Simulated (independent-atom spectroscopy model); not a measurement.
Simulated for a thin specimen: atoms × partial cross section (first Born approximation, Dirac-Hartree-Slater continuum), single scattering, no white lines or giant resonances. Listed are K, p, d and f edges from 35 to 3200 eV; where a pair is split by more than 0.35 of the window only the lower edge is given, and overlap of windows is ignored. Conditions: 300 keV beam, collection semi-angle 10 mrad, window 100 eV.

Question: Every element of the compound shows at least one peak. Which elements are present, and in what ratio?

```csv
edge (eV),relative intensity
162,100.0
1071,0.27
2472,0.068
```

In this model the signal per atom, relative to the largest, is 1.00 for the peak at 162, 0.00667 for the peak at 1071.

Answer: Na₂S₅. Assignments: 162 S L2,3, 1071 Na K, 2472 S K. Intensity over signal per atom gives S 100.0/1.00 ≈ 100, Na 0.27/0.00667 ≈ 40, in the ratio 5 : 2.
